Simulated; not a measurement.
**Debugging a calculation of NbAs2**

Someone meant to compute NbAs2 with PBEsol, plane waves and PAW and wrote this input.

```yaml
crystal:
  lattice:
    - [4.684, -1.698, 0.0]
    - [4.684, 1.698, 0.0]
    - [-3.83093, 0.0, 6.79326]
  atoms:
    - { symbol: Nb, position: [0.1574, 0.1574, 0.1965] }
    - { symbol: Nb, position: [0.8426, 0.8426, 0.8035] }
    - { symbol: As, position: [0.4059, 0.4059, 0.1084] }
    - { symbol: As, position: [0.5941, 0.5941, 0.8916] }
    - { symbol: As, position: [0.86, 0.86, 0.472] }
    - { symbol: As, position: [0.14, 0.14, 0.528] }
basis:
  ecutwfc: 420
kpoints:
  mp_grid: { grid: [12, 12, 6] }
hamiltonian:
  xc: pbesol
scf:
  occupations: { method: gaussian, width: 0.1 }
  max_iter: 1
output:
  forces: true
  stress: true
  eigenvalues: true
```

Command:

```bash
dft run input.yaml --threads 1 --pin off --max-ram 2560MiB --backend cpu --events-out ev --progress --plain --runs-dir out
```

The program printed (HF is the Harris–Foulkes energy, dr2 the density residual in eV):

```text
Pseudopotential: Nb, paw, valence charge 13, recommended cutoff 420 eV (normal)
Pseudopotential: As, paw, valence charge 15, recommended cutoff 420 eV (normal)
Crystal: 6 atoms, lattice volume = 108.059 Å³
Basis set: ecut = 420 eV, 2131 PW (Γ), exchange–correlation on 72×72×108 points (8 copies of the dense FFT grid, shifted against one another)
Bands: 52, of which v1, the nominal top of the filled ones, is band 43 counted from 1 (42 counted from 0)
Symmetry: 4 space group operations
Space group: C2/m (ITA 12), of the structure as read, at distance tolerance 4.8e-5 Å
k-points: 242 of 864
PAW frozen core: Nb, regenerated for the run's functional, and the local potential with it (the file was generated under x = pbe(κ = 0.804, μ = 0.2195), c = pbe(β = 0.0667))
PAW frozen core: As, regenerated for the run's functional, and the local potential with it (the file was generated under x = pbe(κ = 0.804, μ = 0.2195), c = pbe(β = 0.0667))
Initial density: superposition of atomic densities, corrected by the library's trained network
SCF iter   1: HF=-28246.537388 eV  Δρ=5.20e-3  dr2=1.53e-2
Error: did not converge after 1 iterations: dr2 = 1.53e-2 (threshold 1.00e-7), under the density mixer `msr1`, which `scf.mixing.algorithm: auto` chose by the deck's other keys (type `scf.mixing.algorithm: msr1` to keep it); raise `scf.max_iter`, which need not help a stalled SCF …
```

Question: Why did this happen?

Answer: The fault is too few SCF iterations allowed. The limit came before the density residual met its threshold. The cure is a higher or no limit.

Fix:

```diff
 scf:
-  max_iter: 1
```

The mended run converges, with a pressure of -2.37 GPa, a largest force of 0.201 eV/Å, no gap.

The mended run took 39 s on 1 thread of Intel(R) Xeon(R) 6975P-C (Granite Rapids) (shared host), peak memory 1.1 GiB.